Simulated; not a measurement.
The system is Sb.

```
Sb
1.0
     0.00000    2.37124    2.37124
     2.37124    0.00000    2.37124
     2.37124    2.37124    0.00000
Sb
1
Direct
  0.00000 0.00000 0.00000
```

This isn't the form of Sb at room conditions, which is rhombohedral.

Base run:

| Property | Result |
| --- | --- |
| Program | unnamed code |
| Functional | PBEsol |
| Potentials or basis | all-electron LAPW, scalar-relativistic |
| Cutoff | 156 eV |
| Density cutoff | 625 eV |
| Basis error allowed | 0.001 eV/atom |
| k mesh | 10 × 10 × 10 |
| Occupations | fermi-dirac, width 0.05 eV |
| Spin | no spin polarisation |

Its results: pressure -1.2 GPa.

Problem. The run is repeated on the same cell with these changes: functional from PBEsol to r2SCAN. What comes out?

Solution. Pressure 1.1 GPa.

Not every run made on this cell is shown here.

Timing: of two timed runs behind this, the shorter took 2.9 s of wall time and the longer 5.2 s, on one thread of AMD EPYC 7R13 (Zen 3) or Arm Neoverse V2. The hosts were shared with other jobs. The program was a development build.
